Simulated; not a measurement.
# Relaxation of ScCu2

All numbers below come from an electronic-structure code, DFT PBE, scalar-relativistic, plane waves, PAW. Settings: 420 eV cutoff, 18×18×18 k-mesh, Gaussian smearing of 0.10 eV, no spin polarisation.

What was changed: relaxed at 12 GPa.

Other phases may be more stable at this pressure.

Input:

```yaml
crystal:
  lattice:
    - [-1.5995229082, 1.5995229082, 4.0549775137]
    - [1.5995229082, -1.5995229082, 4.0549775137]
    - [1.5995229082, 1.5995229082, -4.0549775137]
  atoms:
    - { symbol: Sc, position: [0.0, 0.0, 0.0] }
    - { symbol: Cu, position: [0.6732734644, 0.6732734644, 0.0] }
    - { symbol: Cu, position: [0.3267265356, 0.3267265356, 0.0] }
basis:
  ecutwfc: 420
kpoints:
  mp_grid: { grid: [18, 18, 18] }
hamiltonian:
  xc: pbe
scf:
  occupations: { method: gaussian, width: 0.1 }
output:
  forces: true
  stress: true
  eigenvalues: true
relax:
  adjacent_minimum: "off"
  f_tol: 0.008
  max_steps: 50
  cell: { stress_tol: 0.08, p_target: 12.0 }
```

F is the free energy. Steps run on the plane waves of an earlier cell, but the last one, and at times one on the way, on a freshly chosen basis, so a repeated geometry can differ a little in energy. The relaxation lowers the enthalpy F + PV at the target pressure, so F itself can rise.

Steps:

```
step F − F(1) (eV) largest force component (eV/Å) V (Å³/atom) P (GPa)
   1         0.0000                           0.013       13.833    12.50
   2        -0.0106                           0.013       13.878    11.98
   3        -0.0105                           0.009       13.877    11.97
   4        -0.0099                           0.001       13.874    12.00
   5        -0.0099                           0.001       13.874    12.00
```

Relaxed structure:

```xyz
3
Lattice="-1.5975 1.5975 4.0772 1.5975 -1.5975 4.0772 1.5975 1.5975 -4.0772" Properties=species:S:1:pos:R:3 pbc="T T T"
Sc    0.0000    0.0000    0.0000
Cu    0.0000    0.0000    5.4949
Cu    0.0000    0.0000    2.6595
```

Symmetry: I4/mmm, No. 139, tetragonal system. The conventional cell has a = 3.195 Å, b = 3.195 Å, c = 8.154 Å, α = 90.00°, β = 90.00°, γ = 90.00°. Sc (site symmetry 4/mmm) is surrounded by 10 Cu at 2.66 to 2.67 Å. Cu (site symmetry 4mm) is surrounded by 5 Cu at 2.58 to 2.84 Å and 5 Sc at 2.66 to 2.67 Å.

The run converged. The run took about 100 core-seconds.